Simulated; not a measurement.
Zn2SeS (P-4m2) from a database of computed structures at its r2SCAN geometry, run at 4 levels of theory. (Simulation; no magnetic order is allowed.)

The PBE+SOC input:
```yaml
crystal:
  lattice:
    - [3.9090792093, 0.0, 0.0]
    - [0.0, 3.9090792093, 0.0]
    - [0.0, 0.0, 5.5226479083]
  atoms:
    - { symbol: Zn, position: [0.5, 0.0, 0.7629112393] }
    - { symbol: Zn, position: [0.0, 0.5, 0.2370887607] }
    - { symbol: Se, position: [0.0, 0.0, 0.5] }
    - { symbol: S, position: [0.5, 0.5, 0.0] }
kpoints:
  mp_grid: { grid: [6, 6, 6] }
  band_path:
    path:
      - [0.0, 0.0, 0.0]
      - [0.0, 0.5, 0.0]
      - [0.5, 0.5, 0.0]
      - [0.0, 0.0, 0.5]
      - [0.0, 0.5, 0.5]
      - [0.5, 0.5, 0.5]
    npoints: 1
hamiltonian:
  xc: pbe
scf:
  occupations: { method: fixed }
  n_extra_bands: 10
magnetization:
  noncollinear: true
  spin_orbit: true
output:
  forces: true
  stress: true
  eigenvalues: true
```

Main results, then, where recorded, the levels near the gap in eV from the Fermi energy (columns number the bands from 0), one row a point of the path (Γ, X, M, Z, R, A):
```
Crystal: 4 atoms, lattice volume = 84.391 Å³
Symmetry: 8 space group operations + 8 with time reversal
Magnetic group: BNS 115.284 (UNI 944)
```
```
Basis set: ecut = 420 eV, 1675 PW (Γ)
Bands: 56, of which v1, the nominal top of the filled ones, is band 46 counted from 1 (45 counted from 0)
k-points: 40 of 216 (time reversal used)
Free energy (F): -13012.512435 eV
Fermi energy:    6.537358 eV
--- Forces (eV/Å), atoms counted from 1 ---
  atom   1  Zn      0.00000      0.00000      0.02318
  atom   2  Zn      0.00000      0.00000    -0.02318
  atom   3  Se      0.00000      0.00000      0.00000
  atom   4  S       0.00000      0.00000      0.00000
--- Stress (GPa, compression-positive) ---
        2.237877       0.000000       0.000000
        0.000000       2.237877       0.000000
        0.000000       0.000000       2.246171
  P = ⅓ Tr σ = 2.2406 GPa (22.406 kbar)
```
```tsv
band_38	band_39	band_40	band_41	band_42	band_43	band_44	band_45	band_46	band_47	band_48	band_49	band_50	band_51
-2.373	-2.373	-0.272	-0.272	-0.053	-0.053	0.000	0.000	1.529	1.529	3.075	3.075	3.592	3.592
-2.714	-2.714	-2.633	-2.633	-1.408	-1.408	-0.691	-0.691	4.115	4.115	4.570	4.570	6.027	6.027
-2.569	-2.569	-2.419	-2.419	-2.300	-2.300	-2.115	-2.115	2.806	2.806	3.265	3.265	3.617	3.617
-1.740	-1.740	-1.723	-1.723	-1.143	-1.143	-0.955	-0.955	3.836	3.836	3.941	3.941	4.282	4.282
-1.378	-1.378	-1.100	-1.100	-0.964	-0.964	-0.610	-0.610	2.659	2.659	2.906	2.906	6.330	6.330
-2.978	-2.978	-2.944	-2.944	-2.853	-2.853	-2.744	-2.744	5.399	5.399	5.468	5.468	5.620	5.620
```

The PBE+SOC gap is direct at Γ: 1.53 eV.

r2SCAN. Against the first input these blocks differ (the band path and keys that only write files left aside):
```yaml
hamiltonian:
  xc: r2scan
scf:
  occupations: { method: fixed }
  n_extra_bands: 5
```
(magnetization left out)

```
Basis set: ecut = 500 eV, 2157 PW (Γ)
Bands: 28, of which v1, the nominal top of the filled ones, is band 23 counted from 1 (22 counted from 0)
k-points: 40 of 216 (time reversal used)
Free energy (F): -13038.907035 eV
Fermi energy:    6.155364 eV
--- Forces (eV/Å), atoms counted from 1 ---
  atom   1  Zn      0.00000      0.00000      0.00136
  atom   2  Zn      0.00000      0.00000    -0.00136
  atom   3  Se      0.00000      0.00000      0.00000
  atom   4  S       0.00000      0.00000      0.00000
--- Stress (GPa, compression-positive) ---
        0.026885       0.000000       0.000000
        0.000000       0.026885       0.000000
        0.000000       0.000000       0.024322
  P = ⅓ Tr σ = 0.0260 GPa (0.260 kbar)
```
```tsv
band_19	band_20	band_21	band_22	band_23	band_24	band_25
-2.379	-0.064	0.000	0.000	2.168	3.515	4.085
-2.658	-2.595	-1.349	-0.619	4.702	5.206	6.548
-2.540	-2.311	-2.311	-2.112	3.224	3.695	4.121
-1.677	-1.677	-0.980	-0.980	4.380	4.450	4.850
-1.318	-0.994	-0.902	-0.566	3.236	3.513	6.895
-2.944	-2.866	-2.866	-2.735	5.851	5.924	6.264
```

r2SCAN gives a direct gap of 2.17 eV at Γ. The mean stress is close to zero (0.03 GPa).

Q: In the first input these blocks are replaced (the band path and keys that only write files left aside):
```yaml
kpoints:
  mp_grid: { grid: [4, 4, 4] }
hamiltonian:
  xc: hse06
scf:
  occupations: { method: fixed }
  n_extra_bands: 5
```
(magnetization left out)
What comes out?

A:
```
Basis set: ecut = 420 eV, 1675 PW (Γ)
Bands: 28, of which v1, the nominal top of the filled ones, is band 23 counted from 1 (22 counted from 0)
k-points: 18 of 64 (time reversal used)
Exchange kernel: α = 0.2500, screened, ω = 0.2079 Å⁻¹, Wigner–Seitz truncation, v(0) = 1037.1419 eV·Å³, q-mesh 4×4×4
hybrid outer 1: dexx = +2.362e-2 eV, tail = 1.24e-4 eV
hybrid outer 2: dexx = +2.233e-6 eV, tail = 5.66e-8 eV, Δε = 5.43e-3 eV, ΔF = 1.62e-3 eV/Å
Free energy (F): -13014.507854 eV
Fermi energy:    5.775176 eV
--- Forces (eV/Å), atoms counted from 1 ---
  atom   1  Zn      0.00000      0.00000    -0.01009
  atom   2  Zn      0.00000      0.00000      0.01009
  atom   3  Se      0.00000      0.00000      0.00000
  atom   4  S       0.00000      0.00000      0.00000
--- Stress (GPa, compression-positive) ---
        1.591374       0.000000       0.000000
        0.000000       1.591374       0.000000
        0.000000       0.000000       1.299550
  P = ⅓ Tr σ = 1.4941 GPa (14.941 kbar)
```
```tsv
band_19	band_20	band_21	band_22	band_23	band_24	band_25
-2.477	-0.070	0.000	0.000	2.771	4.089	4.792
-2.820	-2.685	-1.444	-0.609	5.462	5.934	7.236
-2.653	-2.384	-2.384	-2.150	3.800	4.256	4.814
-1.788	-1.788	-0.992	-0.992	5.069	5.165	5.454
-1.412	-1.047	-0.914	-0.553	3.897	4.185	7.629
-3.053	-3.053	-3.049	-2.768	6.484	6.606	7.137
```
With HSE06 the gap is 2.77 eV and direct, at Γ. At this geometry HSE06 finds +1.5 GPa, compression counted positive: its own equilibrium volume is larger. (The program warns that its thresholds are loose for a hybrid's stress.)

Q: Another run on the same cell gave
```
Basis set: ecut = 420 eV, 1675 PW (Γ)
Bands: 28, of which v1, the nominal top of the filled ones, is band 23 counted from 1 (22 counted from 0)
k-points: 18 of 64 (time reversal used)
hybrid outer 1: dexx = +7.468e-3 eV, tail = 1.78e-5 eV
hybrid outer 2: dexx = +2.714e-7 eV, tail = 8.01e-9 eV, Δε = 1.35e-3 eV, ΔF = 6.37e-4 eV/Å
Free energy (F): -13013.710520 eV
Fermi energy:    5.826297 eV
--- Forces (eV/Å), atoms counted from 1 ---
  atom   1  Zn      0.00000      0.00000      0.00104
  atom   2  Zn      0.00000      0.00000    -0.00104
  atom   3  Se      0.00000      0.00000      0.00000
  atom   4  S       0.00000      0.00000      0.00000
--- Stress (GPa, compression-positive) ---
        1.770577       0.000000       0.000000
        0.000000       1.770577       0.000000
        0.000000       0.000000       1.475448
  P = ⅓ Tr σ = 1.6722 GPa (16.722 kbar)
```
```tsv
band_19	band_20	band_21	band_22	band_23	band_24	band_25
-2.442	-0.061	0.000	0.000	2.705	4.137	4.779
-2.777	-2.668	-1.414	-0.617	5.397	5.864	7.229
-2.613	-2.356	-2.356	-2.131	3.852	4.313	4.803
-1.754	-1.754	-0.994	-0.994	5.081	5.107	5.442
-1.381	-1.029	-0.907	-0.559	3.854	4.125	7.595
-3.021	-2.992	-2.992	-2.767	6.523	6.641	7.027
```
Which level of theory and mesh gave it?

A: It is DDH-PBE0, judged by the exchange loop and the size of the gap (a near hybrid could fit too), on 4×4×4; the blocks that differ from the first input, but for the band path:
```yaml
crystal:
  host: atoms
kpoints:
  mp_grid: { grid: [4, 4, 4] }
hamiltonian:
  xc:
    exchange: pbe
    correlation: pbe
    exx: { coeff: inverse_dielectric }
scf:
  occupations: { method: fixed }
  n_extra_bands: 5
```
(magnetization left out)
With DDH-PBE0 the gap is 2.70 eV and direct, at Γ. At this geometry DDH-PBE0 finds +1.7 GPa, compression counted positive: its own equilibrium volume is larger. (The program warns that its thresholds are loose for a hybrid's stress.)

The hybrids run on coarser meshes, which limits their stresses and small splittings of levels.

Totals of different functionals, or with and without spin-orbit coupling, can't be compared.

Only the levels marked +SOC include spin-orbit coupling.

The meshes of the hybrids are coarse, so their gaps aren't converged to the digits shown.

Time and hardware: 8 timed runs behind this (inputs of 4 atoms) took 6 to 85 s of wall time each (median 21 s), on 2 threads of Intel Xeon Platinum 8488C (Sapphire Rapids). Of these: PBE band structure, 6 s; r2SCAN single point, 8.3 s; PBE relaxation, 8.9 s; r2SCAN relaxation, 19 s; HSE06 single point, 58 s. Launch command: `dft run input.yaml --threads 2 --pin off --max-ram 2211MiB --backend cpu --events-out ev --progress --plain --runs-dir out`. This isn't a like-for-like benchmark. The machines were shared, and the program was a development build.
